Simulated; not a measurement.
**What is wrong with this input? (WO$_{2}$)**

The input below was meant for crystalline WO$_{2}$, with PBE, plane waves and PAW.

```yaml
crystal:
  lattice:
    - [4.86, 0.0, 0.0]
    - [0.0, 4.86, 0.0]
    - [0.0, 0.0, 2.77]
  atoms:
    - { symbol: W, position: [0.0, 0.0, 0.0] }
    - { symbol: W, position: [0.5, 0.5, 0.5] }
    - { symbol: O, position: [0.3, 0.3, 0.0], spin: 2.0 }
    - { symbol: O, position: [0.2, 0.8, 0.5] }
    - { symbol: O, position: [0.7, 0.7, 0.0] }
    - { symbol: O, position: [0.8, 0.2, 0.5] }
basis:
  ecutwfc: 420
kpoints:
  mp_grid: { grid: [8, 8, 12] }
hamiltonian:
  xc: pbe
scf:
  occupations: { method: gaussian, width: 0.1 }
output:
  forces: true
  stress: true
  eigenvalues: true
  populations: true
magnetization:
  spin_polarized: false
```

Command:

```bash
dft run input.yaml --threads 1 --pin off --max-ram 2560MiB --backend cpu --events-out ev --progress --plain --runs-dir out
```

The program printed:

```text
Error: inconsistent input (magnetization.spin_polarized): false but per-atom `spin:`, `per_species`, `initial_magnetization`, `magnetic_field`, or `spin_locking` is set
```

Problem. Why did this happen?

Solution. The fault is starting moments without spin polarisation. Moments need two spin channels. The cure is the moments removed, as this run is meant to be without spin (a magnetic crystal would need spin polarisation switched on instead).

Mended input, as a difference:

```diff
 crystal:
   atoms:
-    - { symbol: O, position: [0.3, 0.3, 0.0], spin: 2.0 }
+    - { symbol: O, position: [0.3, 0.3, 0.0] }
-magnetization:
-  spin_polarized: false
```

The mended run converges, with a pressure of 20.66 GPa, a largest force of 3.620 eV/Å, no gap.

The mended run took 15 s on 1 thread of Intel(R) Xeon(R) Platinum 8259CL CPU @ 2.50GHz (Skylake/Cascade Lake) (shared host), peak memory 0.65 GiB.